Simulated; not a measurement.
FeSb:

```
Sb Fe
1.0
     4.06000    0.00000    0.00000
    -2.03000    3.51606    0.00000
     0.00000    0.00000    5.13000
Sb Fe
2 2
Direct
  0.66667 0.33333 0.75000
  0.33333 0.66667 0.25000
  0.00000 0.00000 0.50000
  0.00000 0.00000 0.00000
```

```yaml
Program: an electronic-structure code
Task: relaxation of cell and atoms
Functional: PBE
Dispersion: D3(BJ)
Potentials_or_basis: built-in PAW
Cutoff: "420 eV (not typed: the program's choice for these potentials)"
k_mesh: 8 × 8 × 5
Occupations: fermi-dirac, width 0.05 eV
Spin: collinear spin, ferromagnetic start
Starting_moments: "[0.0, 0.0, 3.0, 3.0] μB"
```

At the start: volume 18.31 Å³/atom.

**Question.** How do energy, volume and symmetry change on relaxing?

**Answer.** It ends after 5 steps and the volume is 16.85 Å³/atom (-8.0 %); space group P6_3/mmc (No. 194, to 0.05 Å); moment 2.25 μB per cell.

Step by step:
```tsv
step	energy change (eV)	largest force (eV/Å)	volume (Å³)
1	0.0000	0.0000	73.23
2	-0.1673	0.0000	66.15
3	-0.1762	0.0000	67.80
4	-0.1774	0.0000	67.38
5	-0.1747	0.0000	67.38
```

Final structure:
```cif
data_structure
_symmetry_space_group_name_H-M 'P 1'
_symmetry_Int_Tables_number 1
_cell_length_a 3.9630
_cell_length_b 3.9630
_cell_length_c 4.9542
_cell_angle_alpha 90.000
_cell_angle_beta 90.000
_cell_angle_gamma 120.000
_cell_volume 67.38
loop_
_atom_site_label
_atom_site_type_symbol
_atom_site_fract_x
_atom_site_fract_y
_atom_site_fract_z
_atom_site_occupancy
Sb1 Sb 0.66667 0.33333 0.75000 1
Sb2 Sb 0.33333 0.66667 0.25000 1
Fe1 Fe 0.00000 0.00000 0.50000 1
Fe2 Fe 0.00000 0.00000 0.00000 1
```

Caveat: the plane-wave basis is chosen anew once the cell has moved, so the energies of steps on either side of that aren't comparable; only a ferromagnetic start was run, and an antiferromagnetic order may lie lower in energy; pairwise dispersion overbinds metals, which lowers pressure and volume.

Timing: the PBE+D3(BJ) cell relaxation behind this (4 atoms in its input) needed 26 s on 2 threads of Intel Xeon Platinum 8488C (Sapphire Rapids), with a peak memory of 0.54 GiB. Command: `dft run input.yaml --threads 2 --pin off --max-ram 5632MiB --backend cpu --events-out ev --progress --plain --runs-dir out`. The host was shared, and the program was a development build.
